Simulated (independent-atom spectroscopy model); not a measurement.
Simulated for a thin foil from relativistic binary-encounter-Bethe cross sections with tabulated yields, Coster-Kronig feeding and branching; no absorption or detector response. Only a fixed set of main lines is modelled (Kα, Kβ; from Sc Lℓ, Lη, Lα, Lβ1-4,6,15, Lγ1-3; from Gd Mα and Mβ, which are rough), and Siegbahn partners within 80 eV are merged at their weighted mean. Lines under 0.5 % are left out. Conditions: 200 keV beam, spectrum up to 10 keV.

Question: Every element of the compound shows at least one peak. Which elements are present, and in what ratio?

```tsv
energy (keV)	relative intensity
0.183	9.6
2.503	3.7
2.660	1.1
2.838	100.0
2.990	37.1
3.062	8.6
3.087	0.69
3.172	8.1
3.329	3.1
3.553	1.5
4.289	1.2
4.838	30.1
5.263	13.3
5.276	2.0
5.363	3.1
5.613	4.9
6.054	2.2
6.335	1.2
```

In this model the signal per atom, relative to the largest, is 0.287 for the peak at 0.183, 1.00 for the peak at 2.838, 0.902 for the peak at 4.838.

Answer: CeBPd₃. Assignments: 0.183 B Kα1,2, 2.503 Pd Lℓ, 2.660 Pd Lη, 2.838 Pd Lα1,2, 2.990 Pd Lβ1, 3.062 Pd Lβ3,4, 3.087 Pd Lβ6, 3.172 Pd Lβ2,15, 3.329 Pd Lγ1, 3.553 Pd Lγ2,3, 4.289 Ce Lℓ, 4.838 Ce Lα1,2, 5.263 Ce Lβ1, 5.276 Ce Lβ4, 5.363 Ce Lβ3, 5.613 Ce Lβ2,15, 6.054 Ce Lγ1, 6.335 Ce Lγ2,3. Intensity over signal per atom gives B 9.6/0.287 ≈ 33, Pd 100.0/1.00 ≈ 100, Ce 30.1/0.902 ≈ 33, in the ratio 1 : 3 : 1.
